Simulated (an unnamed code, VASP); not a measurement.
# YNi5 in two plane-wave programs

Aim: how closely do two programs agree when they are given the same cell, functional and k mesh? The structure shown comes from an earlier run, which isn't shown and may have moved the atoms alone.

Program: the unnamed code. Level of theory: plane waves, with VASP 6.6.1 beside it; LDA. Results are calculated unless marked as measured.

**1. Starting point**

It takes space group P6/mmm (No. 191, hexagonal). Conventional cell: a = 4.757 Å, b = 4.757 Å, c = 3.847 Å, α = 90.00°, β = 90.00°, γ = 120.00°. Nearest to Y lie 18 Ni at 2.75 to 3.06 Å. Nearest to Ni lie 8 Ni at 2.36 to 2.38 Å and 4 Y at 3.06 Å. Nearest to Ni lie 9 Ni at 2.36 to 2.75 Å and 3 Y at 2.75 Å. Farther neighbours are not listed.

**2. The unnamed code: elastic constants, LDA**

The unnamed code runs on its default PAW (the set named soft_2) files.

Elastic constants are differences of stresses under small strains, so they test the stress and the mesh.

input.yaml reads:

```yaml
crystal:
  lattice:
    - [4.7574571684, 0.0, 0.0]
    - [-2.3787285842, 4.1200787652, 0.0]
    - [0.0, 0.0, 3.8468569894]
  atoms:
    - { symbol: "Y", position: [0.0, 0.0, 0.0] }
    - { symbol: Ni, position: [0.5, 0.0, 0.5] }
    - { symbol: Ni, position: [0.5, 0.5, 0.5] }
    - { symbol: Ni, position: [0.0, 0.5, 0.5] }
    - { symbol: Ni, position: [0.3333333333, 0.6666666667, 0.0] }
    - { symbol: Ni, position: [0.6666666667, 0.3333333333, 0.0] }
kpoints:
  mp_grid: { grid: [6, 6, 6] }
hamiltonian:
  xc: lda
scf:
  occupations: { method: methfessel_paxton, width: 0.25 }
output:
  forces: true
  stress: true
  eigenvalues: true
elastic:
  mode: relaxed_ion
  stencil: two_point
  amplitude: 0.01
```

Launch:

```console
> dft run input.yaml --threads 8 --pin off --max-ram 16384MiB --backend cpu --events-out ev --progress --plain --runs-dir out
```

Numbers of over 12 decimals in the logs are rounded to 6 here.

What it wrote:

```text
Engine: dft, aarch64-unknown-linux-gnu
Pseudopotentials: kind: paw
Pseudopotential: Y, paw, valence charge 11, recommended cutoff 420 eV (normal), Y.paw
Pseudopotential: Ni, paw, valence charge 18, recommended cutoff 420 eV (normal), Ni.paw
Functional definition: SPW92
  exchange = slater_x
  correlation = pw_c
Crystal: 6 atoms, lattice volume = 75.403 Å³
Basis set: ecut = 420 eV, 1447 PW (Γ)
Bands: 61, of which v1, the nominal top of the filled ones, is band 51 counted from 1 (50 counted from 0)
Symmetry: 24 space group operations
Space group: P6/mmm (ITA 191), of the structure as read, at distance tolerance 4.2e-5 Å
k-points: 28 of 216
Non-local potential: Y, projectors of the file, l = 0: 3, l = 1: 2, l = 2: 2, l = 3: 1
Non-local potential: Ni, projectors of the file, l = 0: 3, l = 1: 2, l = 2: 3, l = 3: 1
PAW form: soft (Blöchl's): semilocal exchange-correlation on the pseudo side does not see the compensation charge
PAW frozen core: Y, regenerated for the run's functional, and the local potential with it (the file was generated under x = pbe(κ = 0.804, μ = 0.219515), c = pbe(β = 0.066725))
PAW frozen core: Ni, regenerated for the run's functional, and the local potential with it (the file was generated under x = pbe(κ = 0.804, μ = 0.219515), c = pbe(β = 0.066725))
PAW one-centre angular grid: Y, 590 points (default); XC on 64 Gauss nodes
PAW one-centre angular grid: Ni, 590 points (default); XC on 64 Gauss nodes
Initial density: superposition of atomic densities (neutral atoms: chi_scale 0, normalization atom), corrected by the library's trained network
Initial wavefunctions: pseudopotential atomic-orbital guess
Functional: x = slater, c = lda
SCF iter   1: F=—  HF=-32614.533688 eV  |F-HF|=—  |Δ(HF+E_count)|=         —  Δρ=2.26e-2  dr2=1.72e-1  ethr=1.77e-3  ⟨swp⟩=4.8  Hψ=5050  notcnv=0
preconditioner: auto → Kerker (q_TF=auto, 2.864 Å⁻¹)  [metal: Δε(μ)=0.006 eV  Ē_g=8.092 eV  σ=0.250 eV  W_gap=0.02  n_scr=26 (ndim 8)  ℏωp=32.8 eV  f_vac=0.000  D(μ)=7.95/eV (n_scr^D=118)]
SCF iter   2: F=—  HF=-32614.504854 eV  |F-HF|=—  |Δ(HF+E_count)|=   2.88e-2  S|Δr|=    0.00e0  Δρ=5.53e-3  dr2=7.63e-3  ethr=1.70e-4  ⟨swp⟩=2.4  Hψ=3146  notcnv=0
SCF iter   3: F=—  HF=-32614.503646 eV  |F-HF|=—  |Δ(HF+E_count)|=   1.21e-3  S|Δr|=    0.00e0  Δρ=1.56e-3  dr2=7.95e-4  ethr=7.56e-6  ⟨swp⟩=2.1  Hψ=2514  notcnv=0
SCF iter   4: F=—  HF=-32614.503434 eV  |F-HF|=—  |Δ(HF+E_count)|=   2.11e-4  S|Δr|=    0.00e0  Δρ=2.90e-4  dr2=1.07e-4  ethr=7.87e-7  ⟨swp⟩=2.3  Hψ=2242  notcnv=0
SCF iter   5: F=—  HF=-32614.503419 eV  |F-HF|=—  |Δ(HF+E_count)|=   1.54e-5  S|Δr|=    0.00e0  Δρ=1.95e-4  dr2=3.47e-5  ethr=1.06e-7  ⟨swp⟩=1.2  Hψ=1682  notcnv=0
SCF iter   6: F=—  HF=-32614.503424 eV  |F-HF|=—  |Δ(HF+E_count)|=   5.21e-6  S|Δr|=    0.00e0  Δρ=7.41e-5  dr2=2.83e-6  ethr=3.43e-8  ⟨swp⟩=1.8  Hψ=1898  notcnv=0
SCF iter   7: F=—  HF=-32614.503428 eV  |F-HF|=—  |Δ(HF+E_count)|=   3.59e-6  S|Δr|=    0.00e0  Δρ=2.53e-5  dr2=5.20e-7  ethr=2.80e-9  ⟨swp⟩=2.0  Hψ=1892  notcnv=0
SCF iter   8: F=—  HF=-32614.503427 eV  |F-HF|=—  |Δ(HF+E_count)|=   1.40e-7  S|Δr|=    0.00e0  Δρ=1.07e-5  dr2=9.75e-8  ethr=5.15e-10  ⟨swp⟩=2.1  Hψ=2476  notcnv=0
SCF iter   9: F=—  HF=-32614.503427 eV  |F-HF|=—  |Δ(HF+E_count)|=   1.36e-8  S|Δr|=    0.00e0  Δρ=3.05e-6  dr2=5.81e-9  ethr=9.65e-11  ⟨swp⟩=2.2  Hψ=2561  notcnv=0
SCF iter  10: F=—  HF=-32614.503427 eV  |F-HF|=—  |Δ(HF+E_count)|=   1.54e-9  S|Δr|=    0.00e0  Δρ=1.14e-6  dr2=9.24e-10  ethr=5.76e-12  ⟨swp⟩=2.1  Hψ=2500  notcnv=0
[...]
SCF 1 converged in 14 iterations: F = -32614.503427 eV  dr2 = 2.63e-14
  greatest PAW one-centre occupation: 1.002 electrons in one spin orbital (limit 2), on the Ni atom at site 5 (counted from 0), in its partial waves of l = 1
Crystal: 6 atoms, lattice volume = 74.649 Å³
Basis set: ecut = 420 eV, 1423 PW (Γ)
Symmetry: 8 space group operations
k-points: 52 of 216
Initial density: handed on by an earlier stage of this run
Initial wavefunctions: pseudopotential atomic-orbital guess (no wavefunctions were taken with the density)
[...]
SCF iter   8: F=—  HF=-32614.501334 eV  |F-HF|=—  |Δ(HF+E_count)|=    0.00e0  S|Δr|=    0.00e0  Δρ=2.04e-8  dr2=2.47e-13  ethr=1.00e-12  ⟨swp⟩=5.0  Hψ=15440  notcnv=0
SCF iter   9: F=-32614.501334 eV  HF=-32614.501334 eV  |F-HF|=3.64e-12  |Δ(HF+E_count)|=  3.64e-12  S|Δr|=    0.00e0  Δρ=3.63e-9  dr2=5.86e-15  ethr=1.00e-12  ⟨swp⟩=3.0  Hψ=15222  notcnv=0
SCF 19 converged in 9 iterations: F = -32614.501334 eV  dr2 = 5.86e-15
relax step   2: F+E_penalty+E_count = -32614.50133358 eV  Δ(F+E_penalty+E_count) = -4.505e-7 eV  max|allowed force component| = 1.824e-4 eV/Å  Δτ_max = 0.0003 Å  (9 SCF iters, accepted)
SCF iter   1: F=—  HF=-32614.501334 eV  |F-HF|=—  |Δ(HF+E_count)|=         —  Δρ=2.00e-6  dr2=1.09e-9  ethr=1.47e-11  ⟨swp⟩=5.1  Hψ=17056  notcnv=0
SCF iter   2: F=—  HF=-32614.501334 eV  |F-HF|=—  |Δ(HF+E_count)|=  2.18e-10  S|Δr|=    0.00e0  Δρ=1.03e-6  dr2=4.06e-10  ethr=1.08e-12  ⟨swp⟩=1.7  Hψ=4887  notcnv=0
SCF iter   3: F=—  HF=-32614.501334 eV  |F-HF|=—  |Δ(HF+E_count)|=  1.16e-10  S|Δr|=    0.00e0  Δρ=1.32e-7  dr2=1.10e-11  ethr=4.02e-13 (applied; sched 1.00e-12)  ⟨swp⟩=2.0  Hψ=6581  notcnv=0
SCF iter   4: F=—  HF=-32614.501334 eV  |F-HF|=—  |Δ(HF+E_count)|=  7.28e-12  S|Δr|=    0.00e0  Δρ=4.42e-8  dr2=5.91e-13  ethr=1.09e-14 (applied; sched 1.00e-12)  ⟨swp⟩=2.0  Hψ=7316  notcnv=0
SCF iter   5: F=-32614.501334 eV  HF=-32614.501334 eV  |F-HF|=7.28e-12  |Δ(HF+E_count)|=    0.00e0  S|Δr|=    0.00e0  Δρ=7.42e-9  dr2=1.78e-14  ethr=1.00e-12  ⟨swp⟩=4.8  Hψ=15056  notcnv=0
SCF 20 converged in 5 iterations: F = -32614.501334 eV  dr2 = 1.78e-14
relax step   3: F+E_penalty+E_count = -32614.50133358 eV  Δ(F+E_penalty+E_count) = -2.110e-9 eV  max|allowed force component| = 1.310e-6 eV/Å  Δτ_max = 0.0000 Å  (5 SCF iters, accepted)
iter 1 solved again at ethr=1.00e-12 eV; its pass at ethr=3.10e-3 eV (dr2=1.19e-13 eV) is discarded
SCF iter   1: F=—  HF=-32614.501334 eV  |F-HF|=—  |Δ(HF+E_count)|=         —  Δρ=7.43e-9  dr2=1.78e-14  ethr=1.00e-12  ⟨swp⟩=2.8  Hψ=15603  notcnv=0
SCF iter   2: F=-32614.501334 eV  HF=-32614.501334 eV  |F-HF|=7.28e-12  |Δ(HF+E_count)|=  1.09e-11  S|Δr|=    0.00e0  Δρ=4.72e-9  dr2=7.88e-15  ethr=1.00e-12  ⟨swp⟩=5.7  Hψ=16373  notcnv=0
SCF 21 converged in 2 iterations: F = -32614.501334 eV  dr2 = 7.88e-15
SCF converged after 14 iterations
Stability not checked: this state was not tested for a lower state beside it, because cold or Methfessel-Paxton smearing, or corrected tetrahedra, fill the levels in a way that the test cannot read (fill_not_monotonic; see scf.lower_state_search)
Free energy (F): -32614.503427 eV
Harris-Foulkes:  -32614.503427 eV  (|F-HF|=1.09e-11)
Internal energy: -32614.483141 eV  (E = F + TS)
E sigma→0 (E₀):  -32614.498356 eV
Entropy (-TS):   -0.020286 eV (-3.381 meV/atom)
Fermi energy:    16.931667 eV
--- Per-component energies (eV) ---
  E_band       = -1538.077300
  E_kinetic    = 1736.446963
  E_local      = -20573.375590  (includes V_loc(G=0)·N_el)
  E_nonlocal   = 3244.118610
  E_hartree    = 8745.824644
  E_xc         = -600.759493
  E_vxc        = -754.058456  (∫ρ·V_xc dr)
  E_paw        = -10538.900652  (= ΣΔE_a)
  E_vpaw       = -2682.860503  (= ΣTr[D̂ρ^β])
  E_aug_tail   = 0.002381  (compensation charges beyond the density's cutoff)
  E_ewald      = -14630.340192
  E_core_change = 2.500188  (= ΣΔE_core)
  E_smearing   = -0.020286  (= −TS)
  E_closure    = -0.000000  (closes the sum)
  Σ components = -32614.503427   (vs F -32614.503427, Δ=0.00e0)
--- Forces (eV/Å), atoms counted from 1 ---
  atom   1  Y      0.00000000    -0.00000000     0.00000000
  atom   2  Ni    -0.00000000    -0.00000000    -0.00000000
  atom   3  Ni    -0.00000000     0.00000000    -0.00000000
  atom   4  Ni    -0.00000000     0.00000000     0.00000000
  atom   5  Ni    -0.00000000     0.00000000     0.00000000
  atom   6  Ni    -0.00000000    -0.00000000    -0.00000000
  max |Σ_I F_I| component: 6.94e-18 eV/Å
--- Stress (GPa, compression-positive) ---
       -0.003655      -0.000000      -0.000000
        0.000000      -0.003655      -0.000000
       -0.000000      -0.000000      -0.000482
  P = ⅓ Tr σ = -0.0026 GPa (-0.026 kbar)
--- Band table (eV; the first three rows and the last of 28) ---
  k-point 0: bands = [... 47 lower, 17.0942, 17.0942, 17.1451, 18.2968, 18.4240, 18.5134, 18.5134, 19.2151, ... 6 higher]
  k-point 1: bands = [... 47 lower, 16.7374, 16.7374, 17.0508, 17.1452, 18.2491, 18.3242, 18.3242, 19.0659, ... 6 higher]
  k-point 2: bands = [... 47 lower, 16.3081, 16.4975, 16.4975, 17.1454, 17.7841, 17.7841, 18.0664, 18.3104, ... 6 higher]
  k-point 27: bands = [... 47 lower, 16.2436, 16.3331, 16.7217, 16.7217, 17.5708, 17.5708, 17.8862, 18.7015, ... 6 higher]
--- Elastic constants: 3 strain directions × 2 members + reference (group order 24) ---
  dense FFT box of the reference and of every strained cell: 36×36×27
  strains applied: 11, 33, 23; error gains: componentwise 1.00 (the most a stress slope's error grows in a printed constant), spectral 1.41 (1 for all six strains in a standard setting)
  C = ∂σ_k/∂η_j (tension-positive GPa; Voigt order 11 22 33 23 13 12):
       285.511    138.288    129.118      0.000      0.000      0.000
       138.288    285.511    129.118     -0.000      0.000      0.000
       129.106    129.106    342.806      0.000      0.000      0.000
         0.000     -0.000     -0.000     88.679      0.000     -0.000
         0.000     -0.000     -0.000      0.000     88.679     -0.000
        -0.000      0.000     -0.000      0.000      0.000     73.612
  reference stress σ⁰ (GPa):      0.004      0.004      0.000      0.000      0.000      0.000
  C* (energy form; C + prestress term) asymmetry max|C*_kj − C*_jk| = 1.576e-2 GPa — a small one proves nothing (zero by symmetry where the batch's group is 432, −43m or m−3m); a large one is finite-difference/SCF noise where every solve meets its electron count
  moduli (Voigt/Reuss/Hill, GPa): K = 189.65/188.78/189.22   G = 84.68/83.49/84.09   E = 219.71   ν = 0.306
  mechanically stable: yes (min eigenvalue of sym C = 73.61 GPa)
  strain η (Voigt 11):  stress-route row diagonal C_11 = 285.51 GPa, energy-path curvature d²(F+E_count+ΔE)/dδ²/Ω₀ = 285.37 GPa
         δ    σ_11 (GPa)             F (eV)   n_scf  n_hpsi   n_pw
    -1.000e-2      -2.9608      -32614.4965466       2   25653   1474   relax 3 steps, max|allowed force component| 4.17e-5 eV/Å
     1.000e-2       2.7494      -32614.4968454       2   25621   1514   relax 3 steps, max|allowed force component| 2.30e-6 eV/Å
  strain η (Voigt 33):  stress-route row diagonal C_33 = 342.81 GPa, energy-path curvature d²(F+E_count+ΔE)/dδ²/Ω₀ = 342.72 GPa
         δ    σ_33 (GPa)             F (eV)   n_scf  n_hpsi   n_pw
    -1.000e-2      -3.5489      -32614.4951621      12   37010   1476   relax 0 steps, max|allowed force component| 3.85e-17 eV/Å
     1.000e-2       3.3073      -32614.4955441      10   31923   1510   relax 0 steps, max|allowed force component| 3.47e-17 eV/Å
  strain η (Voigt 23):  stress-route row diagonal C_44 = 88.68 GPa, energy-path curvature d²(F+E_count+ΔE)/dδ²/Ω₀ = 88.72 GPa
         δ    σ_23 (GPa)             F (eV)   n_scf  n_hpsi   n_pw
    -1.000e-2      -0.8868      -32614.5013336       2   33317   1494   relax 5 steps, max|allowed force component| 5.49e-7 eV/Å
     1.000e-2       0.8868      -32614.5013336       2   33334   1494   relax 3 steps, max|allowed force component| 1.31e-6 eV/Å
```

Run time: 44 s. Hardware: 8 threads of Arm Neoverse V1, shared host; peak memory 0.8 GiB.

(Continued in part 2 of 3.)

[Lines on the potential files, build, host, timing and source positions are cut from VASP's logs without a mark.]

[Logs are printed without paths, hosts, clocks, repeated set-up lines and the standing remarks that a program may print on its own settings, such as how far it seeks lower states.]

[Hosts, paths, dates, database ids (printed as entryN), source tags and the programs' standing remarks are cut or masked in the printed files.]

[VASP runs that did not converge can be left out without a line of their own.]
